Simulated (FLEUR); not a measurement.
**TiAu: equation of state with r2SCAN**

Crystal: TiAu.

```xyz
2
Lattice="2.9865 0.0000 0.0000 -1.4932 2.5864 0.0000 0.0000 0.0000 4.5540" Properties=species:S:1:pos:R:3 pbc="T T T"
Au    0.0000    1.7242    2.2770
Ti    0.0000    0.0000    0.0000
```

Measurements of this composition are mostly on another form, of space group No. 51.

```yaml
Program: FLEUR MaX-R8.1 (later development tree)
Task: equation of state
Functional: r2SCAN
Potentials_or_basis: all-electron
Basis: FLAPW
Kmax: 4.1 1/bohr
k_mesh: 10 × 10 × 6
Occupations: fermi-dirac, width 0.05 eV
Spin: no spin polarisation
```

| Property | Result |
| --- | --- |
| Equilibrium volume | 17.12 Å³/atom |
| Bulk modulus at fixed shape and positions | 140 GPa |

Energy against volume, from the lowest point:
| volume (Å³/atom) | energy (meV/atom) |
| --- | --- |
| 16.533 | 8.03 |
| 16.884 | 0.00 |
| 17.588 | 3.81 |
| 18.291 | 29.24 |
| 18.643 | 48.61 |

Caveat: the meta-GGA is that of a development version, with a GGA for the radial functions and cores and without core tails; the cell was scaled at fixed shape and fractional positions, which overstates the stiffness of a crystal with free parameters, most of all of layers and chains. The run has no spin-orbit coupling, so splittings on Au are missing.
